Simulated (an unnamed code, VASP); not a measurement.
TaN, level by level in two programs

```xyz
2
Lattice="2.9380 0.0000 0.0000 -1.4690 2.5444 0.0000 0.0000 0.0000 2.8830" Properties=species:S:1:pos:R:3 pbc="T T T"
Ta    0.0000    0.0000    1.4415
N     1.4690    0.8481    0.0000
```

Single points on this cell with VASP 6.6.1 and the unnamed code. Each row is one pair of runs. Alike in all rows: spin: off; k mesh: 10 × 10 × 9; smearing: fermi-dirac, width 0.05 eV; VASP's potentials, cutoff: VASP PAW PBE potentials, release 64 (Ta_pv, N), 520 eV.

| level | unnamed code's potentials, cutoff | gap on the k mesh at the Fermi level (eV), VASP | gap on the k mesh at the Fermi level (eV), the unnamed code | pressure (GPa), VASP | pressure (GPa), the unnamed code | largest component of the traceless stress (GPa), VASP | largest component of the traceless stress (GPa), the unnamed code |
| --- | --- | --- | --- | --- | --- | --- | --- |
| PBE | unnamed-code PAW, 420 eV | none | none | 5.4 | 4.7 | 0.82 | 0.70 |
| r2SCAN | unnamed-code PAW, 500 eV | none | none | 1.4 | -0.2 | 0.60 | 0.44 |
| PBEsol | unnamed-code PAW, 420 eV | none | none | -4.1 | -4.9 | 0.09 | 0.22 |

Pressure (GPa): the two programs differ by at most 1.62; largest component of the traceless stress (GPa): the two programs differ by at most 0.159.

A gap of «none» marks a metal or a gap that the smearing closes.

Caveats: the PAW data sets were made with another functional, which shifts forces and pressure a little (VASP); the pressure holds a Pulay correction of +0.5 GPa for the finite cutoff (unnamed code); the PAW data sets come from PBE, with cores solved anew for the run's functional, which leaves a small shift of forces and pressure (unnamed code).

Wall times: PBE single point in the unnamed code, 1.3 s on one thread; PBEsol single point in the unnamed code, 1.9 s on one thread; r2SCAN single point in the unnamed code, 2.2 s on 2 threads. They ran on various AMD EPYC, Arm Neoverse and Intel Xeon processors. The hosts were shared with other jobs. The unnamed code was a development build.
